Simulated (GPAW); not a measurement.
Cu2O (Cuprite):

```
CELL_PARAMETERS angstrom
4.26000 0.00000 0.00000
0.00000 4.26000 0.00000
0.00000 0.00000 4.26000
ATOMIC_POSITIONS crystal
Cu 0.75000 0.25000 0.75000
Cu 0.75000 0.75000 0.25000
Cu 0.25000 0.75000 0.75000
Cu 0.25000 0.25000 0.25000
O 0.50000 0.50000 0.50000
O 0.00000 0.00000 0.00000
```

```yaml
Program: GPAW 26.7.0
Task: relaxation of cell and atoms
Functional: RPBE
Dispersion: D3(BJ)
Potentials_or_basis: the program's PAW data sets (release 1.2.1) made for this functional
Cutoff: 800 eV
Basis: pw
k_mesh: 6 × 6 × 6
Occupations: fermi-dirac, width 0.05 eV
Spin: no spin polarisation
```

At the start: pressure -11.6 GPa; volume 12.88 Å³/atom.

Where does the relaxation end?

Over 5 steps the energy falls by 37.2 meV/atom and the volume is 11.82 Å³/atom (-8.2 %); space group Pn-3m (No. 224, to 0.05 Å).

The path:
```
step  energy change (eV)  largest force (eV/Å)  pressure (GPa)  volume (Å³)
   1              0.0000                0.0000          -11.58        77.31
   2             -0.0336                0.0000          -10.86        76.80
   3             -0.2150                0.0001            1.92        70.14
   4             -0.2233                0.0000           -0.22        71.03
   5             -0.2231                0.0000            0.00        70.93
```

Final structure:
```
Cu O
1.0
     4.13953    0.00000    0.00000
     0.00000    4.13953    0.00000
     0.00000    0.00000    4.13953
Cu O
4 2
Cartesian
  3.1047 1.0349 3.1047
  3.1047 3.1047 1.0349
  1.0349 3.1047 3.1047
  1.0349 1.0349 1.0349
  2.0698 2.0698 2.0698
  0.0000 0.0000 0.0000
```

Caveat: with these Cu and Au data sets, volumes or pressures lay over 1.5 % or 2 GPa off other programs in two to four cells of ten; the real-space grid changes only in steps as the cell moves.

The RPBE+D3(BJ) cell relaxation behind this (6 atoms in its input) needed 5 min of wall time on one thread of Arm Neoverse V2. The host was shared with other jobs.
